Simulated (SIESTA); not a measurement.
## TiPt under changes of volume

One of the cells (16.587 Å³/atom); the others are scaled copies at fixed shape and fractional positions:

```
Pt Ti
1.0
     3.21314    0.00000    0.00000
     0.00000    3.21314    0.00000
     0.00000    0.00000    3.21314
Pt Ti
1 1
Direct
  0.00000 0.00000 0.00000
  0.50000 0.50000 0.50000
```

- Program: SIESTA 5.4.2
- Functional: PBE
- Potentials or basis: PseudoDojo 0.4 standard (PBE files)
- Basis: DZP (energy shift 0.002 Ry)
- Grid cutoff: 800 Ry
- Energy shift: 0.002 Ry
- k mesh: 8 × 8 × 8
- Occupations: fermi-dirac, width 0.05 eV
- Spin: no spin polarisation

```csv
volume (Å³/atom),energy over the lowest point (meV/atom),pressure (GPa)
15.286,26.20,11.1
15.611,?,?
15.936,0.00,2.0
16.587,6.88,-5.1
16.912,20.31,-8.1
17.237,39.50,-10.7
```

**Question.** What does the run at 15.611 Å³/atom give?

**Answer.** Energy over the lowest point 8.48 meV/atom; pressure 6.4 GPa.

Worked out: A Birch-Murnaghan fit of order 3 (a polynomial in V^(-2/3)) to the other rows has its minimum at 16.11 Å³/atom with B0 = V·E''(V) = 188 GPa and B' = 5.1. It gives 8.45 meV/atom at 15.611 Å³/atom, against the run's 8.48, and -dE/dV = 6.4 GPa, against 6.4.

Energies are extrapolated to zero smearing.

Caveats: semicore shells carry a single zeta, which can move pressures by several GPa and volumes by a few percent; the basis of atomic orbitals isn't converged, which shifts pressures, moduli and gaps.

Cost: 6 timed runs behind this (PBE single point; inputs of 2 atoms) took 76 s to 1.8 min of wall time each (median 93 s), on one thread of Arm Neoverse V1. Launch command of the longest: `siesta TiPt.fdf > TiPt.out 2>&1`. The hosts were shared, so the times are rough.
